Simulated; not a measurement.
# All-electron card of YbSb

```
Yb Sb
1.0
     0.00000    3.19058    3.19058
     3.19058    0.00000    3.19058
     3.19058    3.19058    0.00000
Yb Sb
1 1
Direct
  0.00000 0.00000 0.00000
  0.50000 0.50000 0.50000
```

Atom numbers follow the list: Yb1, Sb2.

The cell is the one relaxed in the Materials Project (mp-1916), not relaxed further here; entries there can be hypothetical.

Semilocal functionals without a Hubbard term describe localised f shells poorly; where the shell is localised, the real material differs.

Spin–orbit coupling is left out, though it moves levels of the heavy atoms by tenths of an eV or more.

All numbers are computed: DFT, PBEsol, all-electron LAPW, scalar-relativistic; DFT, PBEsol, PAW with the program's default frozen-core files, scalar-relativistic.

For LAPW: a Γ-centred 10×10×10 k mesh, Fermi–Dirac smearing of 0.03 eV, basis error target 0.25 meV/atom, no spin polarisation. PAW takes a cutoff of 420 eV at this cell (files made with PBE, cores remade for this functional). The runs share mesh, smearing and spin set-up. Values come from LAPW unless marked.

```
Band gap        : none: with an odd electron count and no spin polarisation the bands can't all be full, a metal in this set-up (spin order or a larger cell could open a gap)
Volume per atom : 32.48 Å³
```

**Question.** Löwdin charges (with 0.04 e of the cell spilling out of the atomic basis, so their sizes and signs hang on that basis): what does the calculation give?

**Answer.** Yb1 0.08, Sb2 -0.03 e.

**Question.** Give the computed value. Density of states at the Fermi level (0.2 eV bin).

**Answer.** 4.04 states/eV per cell.

**Question.** Bader charges (from the PAW run): what does the calculation give?

**Answer.** Yb1 +1.38, Sb2 -1.38 e.

**Question.** Predict this quantity. Pressure at this cell.

**Answer.** -4.81 GPa.

Cost: of two timed runs behind this (inputs of 2 atoms), the shorter needed 15 s of wall time and the longer 37 s, on one thread (processor not recorded). The program was a development build.
